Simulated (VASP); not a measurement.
The system is LiAg.

```
Li Ag
1.0
     3.12274    0.00000    0.00000
     0.00000    3.12274    0.00000
     0.00000    0.00000    3.12274
Li Ag
1 1
Cartesian
  1.5614 1.5614 1.5614
  0.0000 0.0000 0.0000
```

The cell comes from a database or a generator and needn't be the stable form of this composition.

| Property | Result |
| --- | --- |
| Program | VASP 6.6.1 |
| Task | relaxation of cell and atoms |
| Functional | PBE |
| Potentials or basis | VASP PAW PBE potentials, release 64 (Li_sv, Ag) |
| Cutoff | 600 eV |
| k mesh | 6 × 6 × 6 |
| Occupations | gaussian, width 0.1 eV |
| Spin | no spin polarisation |

At the start: pressure 3.1 GPa; volume 15.23 Å³/atom.

Task: Where does the relaxation end?

Result: Over 3 steps the energy falls by 9.0 meV/atom and the volume is 16.25 Å³/atom (+6.7 %); space group Pm-3m (No. 221, to 0.05 Å).

The path:
```csv
step,energy change (eV),largest force (eV/Å),pressure (GPa),volume (Å³)
1,0.0000,0.0000,3.05,30.45
2,-0.0159,0.0000,0.95,31.75
3,-0.0179,0.0000,-0.06,32.50
```

Final structure:
```
Li Ag
1.0
     3.19113    0.00000    0.00000
     0.00000    3.19113    0.00000
     0.00000    0.00000    3.19113
Li Ag
1 1
Direct
  0.50000 0.50000 0.50000
  0.00000 0.00000 0.00000
```

Caveat: the cutoff is under 1.25 times the usual one of these potentials, so pressure, stress and relaxed cells hold a basis-set (Pulay) error.

Run time: the PBE cell relaxation behind this (2 atoms in its input) needed 22 s (wall time) on one MPI rank of AMD EPYC 7R13 (Zen 3). Command: `mpirun -np 1 vasp_std > vasp.out`. The host was shared, so the time is rough.
